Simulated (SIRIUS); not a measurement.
## CuO (Tenorite) in SIRIUS: the effect of potentials

Crystal: CuO (Tenorite).

```
Cu O
1.0
     2.34465   -1.71340    0.00000
     2.34465    1.71340    0.00000
    -0.86055    0.00000    5.05944
Cu O
2 2
Cartesian
  0.7420 -0.8457 2.5297
  1.1723 0.8457 0.0000
  1.6421 0.2841 3.8133
  2.0724 -0.2841 1.2836
```

Alike in all runs:

```yaml
Program: SIRIUS 7.10.0
Task: single point
Functional: PBE
k_mesh: 5 × 5 × 3
Occupations: fermi-dirac, width 0.05 eV
Spin: no spin polarisation
```

Question: One run gave: pressure 6.6 GPa. Which potentials did it use?
A. PseudoDojo 0.4.1 PBE standard (scalar relativistic)
B. PseudoDojo 0.5 PBE standard (scalar relativistic)
C. in-house norm-conserving set, PBE (scalar relativistic)
D. PseudoDojo 0.4 PBE stringent (scalar relativistic)
E. GBRV 1.5 PBE (ultrasoft)

Answer: E.

```csv
potentials,cutoff,pressure (GPa)
PseudoDojo 0.4.1 PBE standard (scalar relativistic),1254 eV,5.5
"in-house norm-conserving set, PBE (scalar relativistic)",1254 eV,5.7
GBRV 1.5 PBE (ultrasoft),557 eV,6.6
PseudoDojo 0.5 PBE standard (scalar relativistic),1254 eV,5.5
PseudoDojo 0.4 PBE stringent (scalar relativistic),1416 eV,5.5
SG15 1.2 PBE (norm-conserving),1254 eV,5.8
```

Caveats: all runs use coarse meshes; the run has no spin polarisation.

Time and hardware: 6 timed runs behind this (PBE single point; inputs of 4 atoms) took 40 s to 2 min of wall time each (median 96 s), on one thread of Arm Neoverse V1. The hosts were shared with other jobs.
